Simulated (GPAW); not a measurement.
# TaS2 (P-3m1) in GPAW: a series of runs, part 2 of 2

GPAW 26.7.0.

### Step 5. Band structure, RPBE, spin-orbit coupling, no magnetisation

File run.py:

```python
import numpy as np
from ase.dft.bandgap import bandgap
from ase.io import read, write
from ase.units import GPa
from gpaw import GPAW, PW
from gpaw.spinorbit import soc_eigenstates

atoms = read('TaS2.xyz')

calc = GPAW(mode=PW(600),
            xc='RPBE',
            kpts={'size': (7, 7, 4), 'gamma': True},
            occupations={'name': 'fermi-dirac', 'width': 0.05},
            nbands=25,
            convergence={'density': 1e-05, 'energy': 1e-05},
            maxiter=150,
            txt='gpaw.txt')
atoms.calc = calc
energy = atoms.get_potential_energy()
forces = atoms.get_forces()
stress = atoms.get_stress()
calc.write('gs.gpw')
write('result.traj', atoms)
print(f'Energy: {energy:.6f} eV')
print('Forces (eV/A):')
print(forces.round(4))
print('Stress (GPa):', (stress / GPa).round(3))
print('Fermi level:', round(calc.get_fermi_level(), 4), 'eV')
print(f'Gap: {bandgap(calc)[0]:.4f} eV, direct: {bandgap(calc, direct=True)[0]:.4f} eV')

path = atoms.cell.bandpath('GMKGALHA,LM,KH', npoints=60, eps=1e-4)
bs_calc = calc.fixed_density(kpts=path, symmetry='off', nbands=39,
                             convergence={'bands': 'CBM+6.0', 'eigenstates': 1e-6}, txt='bands.txt')
bs = bs_calc.band_structure()
bs.write('bs.json')
print(f'Gap on the path: {bandgap(bs_calc)[0]:.4f} eV')

soc = soc_eigenstates(bs_calc, theta=0, phi=0)
np.savetxt('soc_bands.dat', soc.eigenvalues(), fmt='%.4f')
mesh = soc_eigenstates('gs.gpw', theta=0, phi=0)
np.savetxt('soc_mesh.dat', mesh.eigenvalues(), fmt='%.4f')
print('Fermi level with spin-orbit coupling:', round(mesh.fermi_level, 4), 'eV')
```

File TaS2.xyz:

```xyz
3
Lattice="3.3500000000 0.0000000000 0.0000000000 -1.6750000000 2.9011851027 0.0000000000 0.0000000000 0.0000000000 5.8600000000" Properties=species:S:1:pos:R:3 pbc="T T T"
Ta     0.0000000000      0.0000000000      0.0000000000
S      1.6750000002      0.9670617008      4.3950000000
S     -0.0000000002      1.9341234019      1.4650000000
```

Potentials or basis: the program's PAW data sets (release 1.2.1) made for this functional, pw.

Run with:

```console
OMP_NUM_THREADS=1 python run.py
```

gpaw.txt:

```text
__  _  _
 | _ |_)|_||  |
 |__||  | ||/\| - 26.7.0

Input parameters:
  mode=PW(ecut=600.0),
  convergence={'density': 1e-05, 'energy': 1e-05},
  kpts=MonkhorstPack(size=(7, 7, 4), gamma=True),
  maxiter=150,
  nbands=25,
  occupations=Occupations(name='fermi-dirac', width=0.05),
  xc=XC(name='RPBE')

Diagonalizing LCAO Hamiltonian
Converting LCAO to pw mode

            S

         S

       Ta

Atoms  # Å, Bohr magnetons
|   | symbol |         x |        y |        z |    initial magnetic moments |
|---|--------|-----------|----------|----------|-----------------------------|
| 0 |     Ta |  0.000000 | 0.000000 | 0.000000 | ( 0.0000,  0.0000,  0.0000) |
| 1 |      S |  1.675000 | 0.967062 | 4.395000 | ( 0.0000,  0.0000,  0.0000) |
| 2 |      S | -0.000000 | 1.934123 | 1.465000 | ( 0.0000,  0.0000,  0.0000) |

Unit cell  # Å
| periodic |         x |        y |        z |  lengths |     angles |
|----------|-----------|----------|----------|----------|------------|
|      yes |  3.350000 | 0.000000 | 0.000000 | 3.350000 |  90.000000 |
[... 167 lines left out ...]

Energy contributions:
  Kinetic:          32.780985
  Coulomb:         -32.771327
  Zero:             -0.003212
  External:          0.000000
  Xc:              -19.763250
  Entropy:          -0.022097
  Spinorbit:         0.000000
  ----------------------------
  Free energy:     -19.778902
  Extrapolated:    -19.767853

dipole moment: (-6.004125, -10.399449, -21.005475)  # |e|*Ang

Fermi level: 8.194
Eigenvalues  # (at kpt = [0.000, 0.000, 0.000])
| band index |      eig [eV] | occ [0-2] |
|------------|---------------|-----------|
|          0 |       -60.477 |     2.000 |
|        ... |               |           |
|          4 |        -7.007 |     2.000 |
|          5 |        -4.953 |     2.000 |
|          6 |         1.202 |     2.000 |
|          7 |         3.901 |     2.000 |
|          8 |         3.901 |     2.000 |
|          9 |         6.779 |     2.000 |
[... 8 lines left out ...]
|         18 |        13.881 |     0.000 |
|         19 |        17.084 |     0.000 |
|        ... |               |           |
|         24 |        22.027 |     0.000 |

No gap
No difference between direct/indirect transitions

Forces  # eV/Ang
|        x |        y |        z |
|----------|----------|----------|
| -0.00000 |  0.00000 |  0.00000 |  # Ta   0
| -0.00000 |  0.00000 | -1.36895 |  # S    1
|  0.00000 | -0.00000 |  1.36895 |  # S    2

Stress tensor  # eV/Ang^3
|         x |         y |         z |
|-----------|-----------|-----------|
| -0.068994 |  0.000000 |  0.000000 |
|  0.000000 | -0.068994 |  0.000000 |
|  0.000000 |  0.000000 | -0.094929 |

# Writing to gs.gpw (mode='')
```

stdout:

```text
Energy: -19.767853 eV
Forces (eV/A):
[[-0.     0.     0.   ]
 [-0.     0.    -1.369]
 [ 0.    -0.     1.369]]
Stress (GPa): [-11.054 -11.054 -15.209   0.      0.      0.   ]
Fermi level: 8.1941 eV
Gap: 0.0000 eV, direct: 0.0000 eV
Gap on the path: 0.0000 eV
Fermi level with spin-orbit coupling: 8.1805 eV
```

Results:

* Free energy: -19.7789 eV
* Pressure: 12.4 GPa
* Largest force: 1.369 eV/Å
* Band gap along the path: none (metal or under the smearing width)

Forces in eV/Å, atoms in the order of the input:
```
Ta   0.000  0.000  0.000
S    0.000  0.000 -1.369
S    0.000  0.000  1.369
```

Stress tensor (GPa, compression positive):
```
11.05  0.00  0.00
 0.00 11.05  0.00
 0.00  0.00 15.21
```

Levels at the corners of the path, in eV from the Fermi level:
| point | band 20 | band 21 | band 22 | band 23 | band 24 | band 25 | band 26 | band 27 | band 28 | band 29 |
| --- | --- | --- | --- | --- | --- | --- | --- | --- | --- | --- |
| Γ | -1.42 | -0.91 | -0.91 | -0.76 | -0.76 | -0.11 | -0.11 | 0.01 | 0.01 | 0.40 |
| M | -4.13 | -3.47 | -3.47 | -2.26 | -2.26 | -0.83 | -0.83 | 2.35 | 2.35 | 3.03 |
| K | -3.92 | -3.79 | -3.79 | -3.15 | -3.15 | 1.13 | 1.13 | 1.95 | 1.95 | 2.26 |
| Γ | -1.42 | -0.91 | -0.91 | -0.76 | -0.76 | -0.11 | -0.11 | 0.01 | 0.01 | 0.40 |
| A | -3.56 | -1.06 | -1.06 | -0.90 | -0.90 | -0.05 | -0.05 | -0.02 | -0.02 | 1.25 |
| L | -4.26 | -2.36 | -2.36 | -1.93 | -1.93 | -1.25 | -1.25 | 2.35 | 2.35 | 3.02 |
| H | -3.77 | -3.59 | -3.59 | -3.57 | -3.57 | 1.18 | 1.18 | 1.32 | 1.32 | 1.63 |
| A | -3.56 | -1.06 | -1.06 | -0.90 | -0.90 | -0.05 | -0.05 | -0.02 | -0.02 | 1.25 |
| L | -4.26 | -2.36 | -2.36 | -1.93 | -1.93 | -1.25 | -1.25 | 2.35 | 2.35 | 3.02 |
| M | -4.13 | -3.47 | -3.47 | -2.26 | -2.26 | -0.83 | -0.83 | 2.35 | 2.35 | 3.03 |
| K | -3.92 | -3.79 | -3.79 | -3.15 | -3.15 | 1.13 | 1.13 | 1.95 | 1.95 | 2.26 |
| H | -3.77 | -3.59 | -3.59 | -3.57 | -3.57 | 1.18 | 1.18 | 1.32 | 1.32 | 1.63 |

Caveat: spin-orbit coupling was added after a scalar SCF, so levels and gaps hold it while energy, forces, pressure and moments don't; this program's spin-orbit splittings come out too wide for heavy elements; this functional lacks dispersion, which binds the layers, so the pressure and a relaxed spacing across them are unreliable.

### Step 6. Band structure, TASK, spin-orbit coupling, no magnetisation

run.py, as its differences from that of step 5:

```diff
@@ -2,3 +2,4 @@
 from ase.dft.bandgap import bandgap
-from ase.io import read, write
+from ase.io import write
+from ase.spacegroup import crystal
 from ase.units import GPa
@@ -7,6 +8,13 @@
 
-atoms = read('TaS2.xyz')
+# Ta 1a
+# S 2d
+atoms = crystal(['Ta', 'S'],
+                basis=[[0.0, 0.0, 0.0],
+                       [0.6666666667, 0.3333333333, 0.75]],
+                spacegroup=164, setting=1,  # P-3m1
+                cellpar=[3.35, 3.35, 5.86, 90.0, 90.0, 120.0],
+                primitive_cell=True)
 
 calc = GPAW(mode=PW(600),
-            xc='RPBE',
+            xc='MGGA_X_TASK+LDA_C_PW',
             kpts={'size': (7, 7, 4), 'gamma': True},
@@ -30,3 +38,3 @@
 
-path = atoms.cell.bandpath('GMKGALHA,LM,KH', npoints=60, eps=1e-4)
+path = atoms.cell.bandpath('GMKGALHA,LM,KH', npoints=80, eps=1e-4)
 bs_calc = calc.fixed_density(kpts=path, symmetry='off', nbands=39,
@@ -37,5 +45,5 @@
 
-soc = soc_eigenstates(bs_calc, theta=0, phi=0)
+soc = soc_eigenstates(bs_calc, theta=90, phi=0, ignore_xc_potential=True)
 np.savetxt('soc_bands.dat', soc.eigenvalues(), fmt='%.4f')
-mesh = soc_eigenstates('gs.gpw', theta=0, phi=0)
+mesh = soc_eigenstates('gs.gpw', theta=90, phi=0, ignore_xc_potential=True)
 np.savetxt('soc_mesh.dat', mesh.eigenvalues(), fmt='%.4f')
```

Potentials or basis: GPAW PAW data sets (gpaw-data 1.2.1), pw.

Run with:

```console
OMP_NUM_THREADS=1 python run.py
```

It converged, with:

| Item | Value |
| --- | --- |
| Free energy | 38.7491 eV |
| Pressure | 14.9 GPa |
| Largest force | 0.894 eV/Å |
| Band gap along the path | none (metal or under the smearing width) |

Forces on the atoms (eV/Å):
```
Ta   0.000  0.000  0.000
S    0.000  0.000 -0.894
S    0.000  0.000  0.894
```

Stress tensor (GPa, compression positive):
```
14.16  0.00  0.00
 0.00 14.16  0.00
 0.00  0.00 16.24
```

Levels at the corners of the path, in eV from the Fermi level:
```tsv
point	band 20	band 21	band 22	band 23	band 24	band 25	band 26	band 27	band 28	band 29
Γ	-1.89	-1.33	-1.33	-1.18	-1.18	-0.12	-0.12	-0.02	-0.01	0.51
M	-4.84	-4.07	-4.07	-2.83	-2.83	-0.88	-0.88	2.56	2.56	3.38
K	-4.52	-4.39	-4.39	-3.80	-3.80	1.35	1.35	2.10	2.10	2.45
Γ	-1.89	-1.33	-1.33	-1.18	-1.18	-0.12	-0.12	-0.02	-0.01	0.51
A	-4.05	-1.49	-1.49	-1.33	-1.33	-0.07	-0.07	-0.04	-0.04	1.43
L	-4.97	-2.91	-2.91	-2.49	-2.49	-1.31	-1.31	2.55	2.55	3.36
H	-4.40	-4.20	-4.20	-4.19	-4.19	1.38	1.38	1.51	1.51	1.86
A	-4.05	-1.49	-1.49	-1.33	-1.33	-0.07	-0.07	-0.04	-0.04	1.43
L	-4.97	-2.91	-2.91	-2.49	-2.49	-1.31	-1.31	2.55	2.55	3.36
M	-4.84	-4.07	-4.07	-2.83	-2.83	-0.88	-0.88	2.56	2.56	3.38
K	-4.52	-4.39	-4.39	-3.80	-3.80	1.35	1.35	2.10	2.10	2.45
H	-4.40	-4.20	-4.20	-4.19	-4.19	1.38	1.38	1.51	1.51	1.86
```

Caveat: spin-orbit coupling was added after a scalar SCF, so levels and gaps hold it while energy, forces, pressure and moments don't; this program's spin-orbit splittings come out too wide for heavy elements; the PAW data sets were made with another functional, which shifts forces and pressure a little.

### Step 7. Overview

| level | potentials or basis | spin | band points | spin axis theta (degrees) | spin axis phi (degrees) | pressure (GPa) | largest force (eV/Å) |
| --- | --- | --- | --- | --- | --- | --- | --- |
| vdW-DF-cx | GPAW PAW data sets (gpaw-data 1.2.1), pw | SOC, no magnetisation | 60 | 0 | 0 | - | 1.34 |
| AM05 | PAW data sets generated in the run's folder for this functional, pw | SOC, no magnetisation | 60 | 54.7 | 45 | 4.6 | 0.91 |
| GLLB-SC | the program's PAW data sets (release 1.2.1) made for this functional, pw | off | 60 | - | - | - | - |
| RPBE | the program's PAW data sets (release 1.2.1) made for this functional, pw | SOC, no magnetisation | 60 | 0 | 0 | 12.4 | 1.37 |
| TASK | GPAW PAW data sets (gpaw-data 1.2.1), pw | SOC, no magnetisation | 80 | 90 | 0 | 14.9 | 0.89 |

Alike in all rows: task band structure; cell as given; k mesh 7 × 7 × 4; cutoff (eV) 600; smearing fermi-dirac 0.05 eV.

Caveats: spin-orbit coupling was added after a scalar SCF, so levels and gaps hold it while energy, forces, pressure and moments don't (some runs); this program's spin-orbit splittings come out too wide for heavy elements (some runs); the PAW data sets were made with another functional, which shifts forces and pressure a little (some runs); this functional lacks dispersion, which binds the layers, so the pressure and a relaxed spacing across them are unreliable (some runs); a model potential gives levels but no total energy (some runs); spin-orbit coupling is left out, which moves the levels of the heavy elements (some runs).

Total energies depend on the potentials used, so only differences within one code and one set of settings carry meaning.
